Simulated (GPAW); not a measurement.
# SnSe2 (P-3m1) in GPAW: notebook

The runs below take SnSe2 through equation of state, single point, with PBE, TB-mBJ.

Everything below comes from runs of GPAW 26.7.0. Logs are shortened: lines on timing, memory, paths and dates and some standing lists are left out, and cuts for length are marked. The log counts tension as positive stress, the text compression.

### Step 1. The structure

The structure is trigonal, space group P-3m1 (No. 164). Conventional cell: a = 3.811 Å, b = 3.811 Å, c = 6.136 Å, α = 90.00°, β = 90.00°, γ = 120.00°. Around Sn (site symmetry -3m) lie 6 Se at 2.68 Å. Se (site symmetry 3m) is surrounded by 3 Sn at 2.68 Å.

### Step 2. Equation of state, PBE

File run.py:

```python
from ase import Atoms
from ase.eos import EquationOfState
from ase.io import Trajectory
from ase.units import GPa
from gpaw import GPAW, PW

atoms = Atoms(['Sn', 'Se', 'Se'],
              cell=[[3.811, 0.0, 0.0],
                    [-1.9055, 3.3004228138, 0.0],
                    [0.0, 0.0, 6.136]],
              scaled_positions=[[0.0, 0.0, 0.0],
                                [0.6666666667, 0.3333333333, 0.751],
                                [0.3333333333, 0.6666666667, 0.249]],
              pbc=True)

traj = Trajectory('eos.traj', 'w')
volumes, energies = [], []
for x in [0.94, 0.96, 0.98, 1.0, 1.02, 1.04, 1.06]:
    a = atoms.copy()
    a.set_cell(atoms.cell * x**(1 / 3), scale_atoms=True)
    calc = GPAW(mode=PW(600),
                xc='PBE',
                kpts={'size': (7, 7, 4), 'gamma': True},
                occupations={'name': 'fermi-dirac', 'width': 0.05},
                nbands=24,
                convergence={'density': 1e-05, 'energy': 1e-05},
                maxiter=150,
                txt=f'eos-{x:.2f}.txt')
    a.calc = calc
    energies.append(a.get_potential_energy(force_consistent=True))
    volumes.append(a.get_volume())
    p = -a.get_stress()[:3].mean() / GPa
    calc.write(f'eos-{x:.2f}.gpw')
    traj.write(a)
    print(f'{x:.2f} {volumes[-1]:10.4f} A^3 {energies[-1]:14.6f} eV {p:9.3f} GPa', flush=True)

v0, e0, B = EquationOfState(volumes, energies, eos='birchmurnaghan').fit()
print(f'V0 = {v0:.4f} A^3, E0 = {e0:.6f} eV, B0 = {B / GPa:.2f} GPa')
```

Potentials or basis: GPAW PAW data sets (gpaw-data 1.2.1), pw.

Started as:

```console
OMP_NUM_THREADS=1 python run.py
```

Standard output:

```text
__  _  _
 | _ |_)|_||  |
 |__||  | ||/\| - 26.7.0

Input parameters:
  mode=PW(ecut=600.0),
  convergence={'density': 1e-05, 'energy': 1e-05},
  kpts=MonkhorstPack(size=(7, 7, 4), gamma=True),
  maxiter=150,
  nbands=24,
  occupations=Occupations(name='fermi-dirac', width=0.05),
  xc=XC(name='PBE')

Diagonalizing LCAO Hamiltonian
Converting LCAO to pw mode

            Se

        Se

       Sn

Atoms  # Å, Bohr magnetons
|   | symbol |         x |        y |        z |    initial magnetic moments |
|---|--------|-----------|----------|----------|-----------------------------|
| 0 |     Sn |  0.000000 | 0.000000 | 0.000000 | ( 0.0000,  0.0000,  0.0000) |
| 1 |     Se |  1.866601 | 1.077683 | 4.514066 | ( 0.0000,  0.0000,  0.0000) |
| 2 |     Se | -0.000000 | 2.155366 | 1.496674 | ( 0.0000,  0.0000,  0.0000) |

Unit cell  # Å
| periodic |         x |        y |        z |  lengths |     angles |
|----------|-----------|----------|----------|----------|------------|
|      yes |  3.733203 | 0.000000 | 0.000000 | 3.733203 |  90.000000 |
|      yes | -1.866601 | 3.233048 | 0.000000 | 3.733203 |  90.000000 |
|      yes |  0.000000 | 0.000000 | 6.010740 | 6.010740 | 120.000000 |

Number of symmetries: 12
Symmetry operations  # r_c * U_cc + t_c -> r_c
|    | kind |            matrix            |
|----|------|------------------------------|
|  0 |  σ   |  1, 1, 0,  0,-1, 0,  0, 0, 1 |
|  1 |  S6  |  1, 1, 0, -1, 0, 0,  0, 0,-1 |
|  2 |  E   |  1, 0, 0,  0, 1, 0,  0, 0, 1 |
|  3 |  C2  |  1, 0, 0, -1,-1, 0,  0, 0,-1 |
|  4 |  C2  |  0, 1, 0,  1, 0, 0,  0, 0,-1 |
|  5 |  C3  |  0, 1, 0, -1,-1, 0,  0, 0, 1 |
|  6 |  S6  |  0,-1, 0,  1, 1, 0,  0, 0,-1 |
|  7 |  σ   |  0,-1, 0, -1, 0, 0,  0, 0, 1 |
|  8 |  σ   | -1, 0, 0,  1, 1, 0,  0, 0, 1 |
|  9 |  i   | -1, 0, 0,  0,-1, 0,  0, 0,-1 |
| 10 |  C3  | -1,-1, 0,  1, 0, 0,  0, 0, 1 |
| 11 |  C2  | -1,-1, 0,  0, 1, 0,  0, 0,-1 |

BZ-sampling:
  Number of BZ points: 196
  Number of IBZ points: 28

  Monkhorst-Pack size: [7, 7, 4]
  Monkhorst-Pack shift: [0.0, 0.0, 0.125]

K-points  # in reciprocal-cell coordinates
|     |                                coordinates |     weight |
|-----|--------------------------------------------|------------|
|   0 | (  0.00000000,   0.00000000,   0.00000000) | 0.00510204 |
|   1 | (  0.00000000,   0.00000000,   0.25000000) | 0.01020408 |
|   2 | (  0.00000000,   0.00000000,   0.50000000) | 0.00510204 |
|   3 | (  0.14285714,   0.00000000,  -0.25000000) | 0.03061224 |
|   4 | (  0.14285714,   0.00000000,   0.00000000) | 0.03061224 |
|   5 | (  0.14285714,   0.00000000,   0.25000000) | 0.03061224 |
|   6 | (  0.14285714,   0.00000000,   0.50000000) | 0.03061224 |
|   7 | (  0.28571429,  -0.14285714,   0.00000000) | 0.03061224 |
|   8 | (  0.28571429,  -0.14285714,   0.25000000) | 0.06122449 |
|   9 | (  0.28571429,  -0.14285714,   0.50000000) | 0.03061224 |
| ... |                                            |            |
|  27 | (  0.42857143,   0.42857143,   0.50000000) | 0.03061224 |

Plane wave coefficients: 2444
Cutoff: 600.0 eV

Spin-components: 1 (collinear spins)
Bands:           24
Projectors:      16
Spin-degeneracy: 2
Datatype:        complex128

Parallelization:
  kpt:    1
  domain: 1
  band:   1

Density:
  Valence electrons: 26.0
  Components: 1
  Grid points: [24 24 35]
  Charge: 0.0  # |e|

Potential:
  Grid points: [24 24 35]

species:
  Sn:
    name:    Tin
    Z:       50.0
    valence: 14
    core:    36
    charge:  0.0  # [|e|]
    compensation charges:
      type: gauss
      rc: 0.38  # [Å]
      lmax: 2
    cutoffs:
      filter: 2.23  # [Å]
      core: 2.35  # [Å]
    projectors
    | kind |    occ | energy [eV] | rcut [Å] |
    |------|--------|-------------|----------|
    |   5s |  2.000 |     -10.538 |    1.201 |
    |   5p |  2.000 |      -3.696 |    1.270 |
    |   4d | 10.000 |     -25.845 |    1.185 |
    |    s |        |      16.674 |    1.201 |
    |    p |        |      23.515 |    1.270 |
    |    d |        |       1.367 |    1.185 |

    Using partial waves for Sn as LCAO basis

  Se:
    name:    Selenium
    Z:       34.0
    valence: 6
    core:    28
    charge:  0.0  # [|e|]
    compensation charges:
      type: gauss
      rc: 0.27  # [Å]
      lmax: 2
    cutoffs:
      filter: 1.77  # [Å]
      core: 2.67  # [Å]
    projectors
    | kind |    occ | energy [eV] | rcut [Å] |
    |------|--------|-------------|----------|
    |   4s |  2.000 |     -17.277 |    0.847 |
    |   4p |  4.000 |      -6.512 |    1.005 |
    |    s |        |       9.935 |    0.847 |
    |    p |        |      20.699 |    1.005 |
    |    d |        |       0.000 |    0.847 |

    Using partial waves for Se as LCAO basis

Reference energy: -300217.757568  # eV

eigensolver:
  PPCG
  Converge bands: occupied
  niter=2

density mixing:
  MSR1-Mixer
  Pratt-step length: 0.05
  Maximum mixing coefficient: 0.75
  Old densities: 10
  SVD Regularization: 0.005
  Good broyden scale: 1.0
  Trust region scale: 1.0
  Backstep threshold: 4.0
  History deletion threshold: 6.0
  Fourier metric: weight=20.0, sigma=0.015

occupation numbers:
  Fermi-Dirac:
    width: 0.0500  # eV

poisson solver:
  ecut: 4800.0  # eV

xc functional:
  name: PBE with 2 nearest neighbor stencil

convergence criteria:
- Maximum integral of absolute [dens]ity change: 1e-05 electrons / valence electron
- Maximum [total energy] change in last 3 cyles: 1e-05 eV / valence electron
- Maximum integral of absolute [eigenst]ate change: 4e-08 eV^2 / valence electron
maximum number of iterations: 150

SCF iterations
|iter     | |      energy | eigst |  dens |
|---------|-|-------------|-------|-------|
|iter:   1| |  -11.964778 | +0.08 |       |
|iter:   2| |  -11.916492 | -2.18 | -1.21 |
|iter:   3| |  -11.738022 | -1.97 | -1.25 |
|iter:   4| |  -11.732645 | -2.72 | -1.78 |
|iter:   5| |  -11.731847 | -4.07 | -2.33 |
|iter:   6| |  -11.731954 | -4.50 | -2.60 |
|iter:   7| |  -11.731974c| -5.85 | -3.40 |
|iter:   8| |  -11.731976c| -6.72 | -3.94 |
|iter:   9| |  -11.731976c| -7.47c| -4.83 |
|iter:  10| |  -11.731976c| -8.02c| -5.52c|

Converged in 10 steps
Energy contributions relative to reference atoms: (reference = -300217.757568)

Energy contributions:
  Kinetic:          41.246895
  Coulomb:         -36.059711
  Zero:             -0.120396
  External:          0.000000
  Xc:              -16.798758
  Entropy:          -0.000012
  Spinorbit:         0.000000
  ----------------------------
  Free energy:     -11.731982
  Extrapolated:    -11.731976

dipole moment: (-6.219304, -10.772150, -20.027104)  # |e|*Ang

Fermi level: 6.335
Eigenvalues  # (at kpt = [0.000, 0.000, 0.000])
| band index |      eig [eV] | occ [0-2] |
|------------|---------------|-----------|
|          0 |       -15.477 |     2.000 |
|        ... |               |           |
|          5 |        -8.592 |     2.000 |
|          6 |        -6.573 |     2.000 |
|          7 |        -0.351 |     2.000 |
|          8 |         5.113 |     2.000 |
|          9 |         5.113 |     2.000 |
|         10 |         5.457 |     2.000 |
[... 8 lines left out ...]
|         19 |        14.898 |     0.000 |
|         20 |        15.957 |     0.000 |
|        ... |               |           |
|         23 |        16.810 |     0.000 |

Gap: 0.864 eV
Transition (v -> c):
  (s=0, k=0, n=12, [0.00, 0.00, 0.00]) -> (s=0, k=18, n=13, [0.43, 0.00, -0.25])
Direct/indirect transitions are different
Direct gap: 1.401 eV
Transition at: (s=0, k=0, n=12, [0.00, 0.00, 0.00])

Stress tensor  # eV/Ang^3
|         x |         y |         z |
|-----------|-----------|-----------|
| -0.066760 |  0.000000 |  0.000000 |
|  0.000000 | -0.066760 | -0.000000 |
|  0.000000 | -0.000000 | -0.074867 |

# Writing to eos-0.94.gpw (mode='')
```

Wall time 3.8 min (1 thread of Intel Xeon Platinum 8259CL at 2.50GHz (Skylake/Cascade Lake), shared host); peak memory 0.36 GiB.

What came out:

```yaml
Equilibrium_volume: "27.79 Å³/atom (rough: see the caveat)"
Bulk_modulus_at_fixed_shape_and_positions: 58 GPa (rough)
```

Energy against volume, from the lowest point:
```tsv
volume (Å³/atom)	energy (meV/atom)
24.182	108.11
24.697	75.83
25.212	50.08
25.726	30.19
26.241	15.56
26.755	5.66
27.270	0.00
```

Caveat: the minimum lies near or beyond the end of the volumes run; the cell was scaled at fixed shape and fractional positions, which overstates the stiffness of a crystal with free parameters, most of all of layers and chains; this functional lacks dispersion, which binds the layers, so the pressure and a relaxed spacing across them are unreliable.

### Step 3. Single point, TB-mBJ

File run.py:

```python
from ase import Atoms
from ase.dft.bandgap import bandgap
from ase.io import write
from gpaw import GPAW, PW

atoms = Atoms(['Sn', 'Se', 'Se'],
              cell=[[3.811, 0.0, 0.0],
                    [-1.9055, 3.3004228138, 0.0],
                    [0.0, 0.0, 6.136]],
              scaled_positions=[[0.0, 0.0, 0.0],
                                [0.6666666667, 0.3333333333, 0.751],
                                [0.3333333333, 0.6666666667, 0.249]],
              pbc=True)

calc = GPAW(mode=PW(600),
            xc='TB09',
            kpts={'size': (8, 8, 4), 'gamma': True},
            occupations={'name': 'fermi-dirac', 'width': 0.05},
            nbands=24,
            convergence={'density': 1e-05, 'energy': 1e-05},
            eigensolver='cg',
            maxiter=150,
            txt='gpaw.txt')
atoms.calc = calc
energy = atoms.get_potential_energy()
calc.write('gs.gpw')
write('result.traj', atoms)
print('Fermi level:', round(calc.get_fermi_level(), 4), 'eV')
print(f'Gap: {bandgap(calc)[0]:.4f} eV, direct: {bandgap(calc, direct=True)[0]:.4f} eV')
```

Potentials or basis: GPAW PAW data sets for LDA (gpaw-data 1.2.1), pw.

Started as:

```console
OMP_NUM_THREADS=1 python run.py
```

gpaw.txt:

```text
___ ___ ___ _ _ _
 |   |   |_  | | | |
 | | | | | . | | | |
 |__ |  _|___|_____|  26.7.0
 |___|_|

Input parameters:
  convergence: {density: 1e-05,
                energy: 1e-05}
  eigensolver: cg
  kpts: {gamma: True,
         size: (8, 8, 4)}
  maxiter: 150
  mode: {ecut: 600.0,
         name: pw}
  nbands: 24
  occupations: {name: fermi-dirac,
                width: 0.05}
  xc: TB09

System changes: positions, numbers, cell, pbc, initial_charges, initial_magmoms

Initialize ...

species:
  Sn:
    name:    Tin
    Z:       50.0
    valence: 14
    core:    36
    charge:  0.0  # [|e|]
    compensation charges:
      type: gauss
      rc: 0.38  # [Å]
      lmax: 2
    cutoffs:
      filter: 2.23  # [Å]
      core: 2.35  # [Å]
    projectors
    | kind |    occ | energy [eV] | rcut [Å] |
    |------|--------|-------------|----------|
    |   5s |  2.000 |     -10.799 |    1.201 |
    |   5p |  2.000 |      -3.869 |    1.270 |
    |   4d | 10.000 |     -25.910 |    1.185 |
    |    s |        |      16.413 |    1.201 |
    |    p |        |      23.342 |    1.270 |
    |    d |        |       1.302 |    1.185 |

    Using partial waves for Sn as LCAO basis

  Se:
    name:    Selenium
    Z:       34.0
    valence: 6
    core:    28
    charge:  0.0  # [|e|]
    compensation charges:
      type: gauss
      rc: 0.27  # [Å]
      lmax: 2
    cutoffs:
      filter: 1.77  # [Å]
      core: 2.67  # [Å]
[... 88 lines left out ...]
Number of valence electrons: 26
Bands to converge: occupied

... initialized

Initializing position-dependent things.

Density initialized from atomic densities
Creating initial wave functions:
  17 bands from LCAO basis set
  7 bands from random numbers

             Se

         Se

       Sn

Atomic positions and initial magnetic moments

Positions:
   0 Sn     0.000000    0.000000    0.000000    ( 0.0000,  0.0000,  0.0000)
   1 Se     1.905500    1.100141    4.608136    ( 0.0000,  0.0000,  0.0000)
   2 Se    -0.000000    2.200282    1.527864    ( 0.0000,  0.0000,  0.0000)

Unit cell:
           periodic     x           y           z      points  spacing
  1. axis:    yes    3.811000    0.000000    0.000000    24     0.1375
  2. axis:    yes   -1.905500    3.300423    0.000000    24     0.1375
  3. axis:    yes    0.000000    0.000000    6.136000    35     0.1753

  Lengths:   3.811000   3.811000   6.136000
  Angles:   90.000000  90.000000 120.000000

Effective grid spacing dv^(1/3) = 0.1564

iter:   1  8935.071201
iter:   2  8933.962712   +1.59  -0.96
iter:   3  8936.438179   +0.90  -0.83
iter:   4  8935.949272   -0.01  -1.17
iter:   5  8936.864257   -0.94  -1.11
iter:   6  8937.750810   -1.32  -1.19
iter:   7  8938.986568   -1.47  -1.25
iter:   8  8940.631026   -1.25  -1.36
iter:   9  8942.881843   -1.21  -1.52
iter:  10  8943.596315   -1.89  -1.79
iter:  11  8943.198446   -2.45  -2.13
[... 11 lines left out ...]
iter:  23  8942.816927   -5.69  -3.35
iter:  24  8942.816583   -5.19  -3.53
iter:  25  8942.820614   -5.85  -3.95
iter:  26  8942.817909   -6.05  -4.28
iter:  27  8942.817423   -6.39  -4.48
iter:  28  8942.818734   -6.79  -4.78
iter:  29  8942.818591   -6.60  -4.70
iter:  30  8942.818308   -6.74  -4.54
iter:  31  8942.818920   -6.53  -4.51
iter:  32  8942.818625   -6.64  -4.43
iter:  33  8942.819335   -6.74  -5.22c
iter:  34  8942.818657   -6.67  -5.14c
iter:  35  8942.818725   -6.92  -5.06c
iter:  36  8942.818604c  -7.33  -4.98
iter:  37  8942.818575c  -8.02c -5.73c

Converged after 37 iterations.

Dipole moment: (0.000000, -0.000000, -0.000000) |e|*Ang

Energy contributions relative to reference atoms: (reference = -299899.934092)

Kinetic:        +14.028938
Potential:       -8.826094
External:        +0.000000
XC:            +8938.512435
Entropy (-ST):   -0.000000
Local:           -0.896703
SIC:             +0.000000
--------------------------
Free energy:   +8942.818575
Extrapolated:  +8942.818575

Showing only first 2 kpts
 Kpt  Band  Eigenvalues  Occupancy
  0    11      4.76516    2.00000
  0    12      5.19318    2.00000
  0    13      7.01637    0.00000
  0    14      8.85345    0.00000

  1    11      4.84109    2.00000
  1    12      4.84109    2.00000
  1    13      7.68994    0.00000
  1    14      8.86759    0.00000

Fermi level: 5.88363

Gap: 1.366 eV
Transition (v -> c):
  (s=0, k=0, n=12, [0.00, 0.00, 0.00]) -> (s=0, k=33, n=13, [0.50, 0.50, 0.25])
Direct/indirect transitions are different
Direct gap: 1.823 eV
Transition at: (s=0, k=0, n=12, [0.00, 0.00, 0.00])
Writing to gs.gpw (mode='')
```

stdout:

```text
Fermi level: 5.8836 eV
Gap: 1.3660 eV, direct: 1.8232 eV
```

Run time: 8 min. Hardware: 1 thread of Intel Xeon at 2.50GHz (Skylake/Cascade Lake), shared host; peak memory 0.34 GiB.

What came out:

```
Band gap on the k mesh : 1.37 eV, indirect (least direct gap 1.82 eV)
```

Levels at points of the mesh, in eV from the valence-band top:
```tsv
k point	band 10	band 11	band 12	band 13	band 14	band 15	band 16	band 17
(0.00, 0.00, 0.00)	-0.71	-0.43	-0.43	0.00	1.82	3.66	5.14	5.14
(0.00, 0.00, 0.50)	-0.79	-0.79	-0.29	-0.29	2.93	3.68	4.86	4.86
(0.50, 0.50, 0.00)	-2.74	-2.61	-1.04	-0.34	1.61	4.46	5.98	5.98
(0.50, 0.50, 0.50)	-2.45	-1.87	-0.80	-0.69	1.40	4.93	5.41	6.23
```

Caveat: a model potential gives levels but no total energy; the PAW data sets were made with another functional, which shifts forces and pressure a little; spin-orbit coupling is left out, which moves the levels of the heavy elements.
